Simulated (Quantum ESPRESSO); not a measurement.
A calculation with Quantum ESPRESSO 7.5 of TiPd (ASE script, structure from a CIF):

The input run.py:

```python
import numpy as np
from ase.calculators.espresso import Espresso, EspressoProfile
import spglib
from ase import Atoms
from ase.io import read

atoms = read('TiPd.cif')
cell, pos, num = spglib.standardize_cell((atoms.cell[:], atoms.get_scaled_positions(), atoms.numbers), to_primitive=True, symprec=1e-4)
atoms = Atoms(numbers=num, cell=cell, scaled_positions=pos, pbc=True)

input_data = {
    'control': {'calculation': 'scf', 'prefix': 'pwscf', 'outdir': './tmp', 'tprnfor': True, 'tstress': True, 'disk_io': 'nowf'},
    'system': {'ecutwfc': 45.0, 'ecutrho': 360.0, 'nbnd': 21, 'occupations': 'smearing', 'smearing': 'fd', 'degauss': 0.00367493},
    'electrons': {'conv_thr': 4e-10, 'electron_maxstep': 120, 'mixing_beta': 0.5},
}
pseudopotentials = {'Pd': 'pd_pbesol_v1.4.uspp.F.UPF', 'Ti': 'ti_pbesol_v1.4.uspp.F.UPF'}
profile = EspressoProfile(command='mpirun -n 2 pw.x -nk 2', pseudo_dir='pseudo')
dft = Espresso(profile=profile, input_data=input_data, pseudopotentials=pseudopotentials, kpts=(8, 8, 8), koffset=(0, 0, 0))
atoms.calc = dft

print(f'energy {atoms.get_potential_energy():.8f} eV')
print('forces (eV/A)')
print(np.round(atoms.get_forces(), 6))
print('stress (eV/A^3, Voigt)')
print(np.round(atoms.get_stress(), 8))
print(f'Fermi level {dft.get_fermi_level():.4f} eV')
```

The input TiPd.cif:

```cif
data_TiPd
_cell_length_a 3.18000000
_cell_length_b 3.18000000
_cell_length_c 3.18000000
_cell_angle_alpha 90.00000000
_cell_angle_beta 90.00000000
_cell_angle_gamma 90.00000000
_space_group_name_H-M_alt 'Pm-3m'
_space_group_name_Hall '-P 4 2 3'
_space_group_IT_number 221
loop_
_space_group_symop_operation_xyz
'x,y,z'
'-x,-y,-z'
'-y,x,z'
'y,-x,-z'
'-x,-y,z'
'x,y,-z'
'y,-x,z'
'-y,x,-z'
'x,-y,-z'
'-x,y,z'
'-y,-x,-z'
'y,x,z'
'-x,y,-z'
'x,-y,z'
'y,x,-z'
'-y,-x,z'
'z,x,y'
'-z,-x,-y'
'z,-y,x'
'-z,y,-x'
'z,-x,-y'
'-z,x,y'
'z,y,-x'
'-z,-y,x'
'-z,x,-y'
'z,-x,y'
'-z,-y,-x'
'z,y,x'
'-z,-x,y'
'z,x,-y'
'-z,y,x'
'z,-y,-x'
'y,z,x'
'-y,-z,-x'
'x,z,-y'
'-x,-z,y'
'-y,z,-x'
'y,-z,x'
'-x,z,y'
'x,-z,-y'
'-y,-z,x'
'y,z,-x'
'-x,-z,-y'
'x,z,y'
'y,-z,-x'
'-y,z,x'
'x,-z,y'
'-x,z,-y'
loop_
_atom_site_label
_atom_site_type_symbol
_atom_site_symmetry_multiplicity
_atom_site_Wyckoff_symbol
_atom_site_fract_x
_atom_site_fract_y
_atom_site_fract_z
_atom_site_occupancy
Pd1 Pd 1 a 0.0000000000 0.0000000000 0.0000000000 1
Ti1 Ti 1 b 0.5000000000 0.5000000000 0.5000000000 1
```

Potentials or basis: GBRV 1.5 PBEsol.

The run is started by

```bash
$ OMP_NUM_THREADS=1 python run.py
```

**Question.** Write the same calculation in another form: native input, structure typed inline.

**Answer.** As run:

The input pw.in:

```
&CONTROL
  calculation = 'scf'
  prefix = 'pwscf'
  outdir = './tmp'
  pseudo_dir = './pseudo'
  tprnfor = .true.
  tstress = .true.
  disk_io = 'low'
/
&SYSTEM
  ibrav = 0
  nat = 2
  ntyp = 2
  ecutwfc = 45
  ecutrho = 360
  nbnd = 21
  occupations = 'smearing'
  smearing = 'fd'
  degauss = 0.00367493
/
&ELECTRONS
  conv_thr = 4d-10
  electron_maxstep = 120
  mixing_beta = 0.5
/
ATOMIC_SPECIES
Pd   106.4200 pd_pbesol_v1.4.uspp.F.UPF
Ti    47.8670 ti_pbesol_v1.4.uspp.F.UPF
CELL_PARAMETERS angstrom
   3.1800000000    0.0000000000    0.0000000000
   0.0000000000    3.1800000000    0.0000000000
   0.0000000000    0.0000000000    3.1800000000
ATOMIC_POSITIONS crystal
Pd     0.0000000000    0.0000000000    0.0000000000
Ti     0.5000000000    0.5000000000    0.5000000000
K_POINTS automatic
8 8 8 0 0 0
```

File pp_density.in:

```
&INPUTPP
  prefix = 'pwscf'
  outdir = './tmp'
  filplot = 'density.dat'
  plot_num = 0
/
&PLOT
  nfile = 1
  filepp(1) = 'density.dat'
  iflag = 3
  output_format = 6
  fileout = 'density.cube'
/
```

File pp_potential.in:

```
&INPUTPP
  prefix = 'pwscf'
  outdir = './tmp'
  filplot = 'potential.dat'
  plot_num = 11
/
&PLOT
  nfile = 1
  filepp(1) = 'potential.dat'
  iflag = 3
  output_format = 6
  fileout = 'potential.cube'
/
```

Potentials or basis: GBRV 1.5 PBEsol.

Run with:

```console
$ OMP_NUM_THREADS=1 mpirun -n 2 pw.x -nk 2 -in pw.in > pw.out
$ OMP_NUM_THREADS=1 mpirun -n 1 pp.x -in pp_density.in > pp_density.out
$ OMP_NUM_THREADS=1 mpirun -n 1 pp.x -in pp_potential.in > pp_potential.out
```

Both were run:

|  | ASE script, structure from a CIF | native input, structure typed inline |
| --- | --- | --- |
| Pressure | -7.0 GPa | -7.0 GPa |
| Band gap on the k mesh | none (metal or under the smearing width) | none (metal or under the smearing width) |

Keys that steer only the numerical path or the files written may differ.

Of two timed runs behind this (PBEsol single point; inputs of 2 atoms), the shorter took 13 s of wall time and the longer 15 s, on 2 MPI ranks of Arm Neoverse V2. The hosts were shared, so the times are rough.
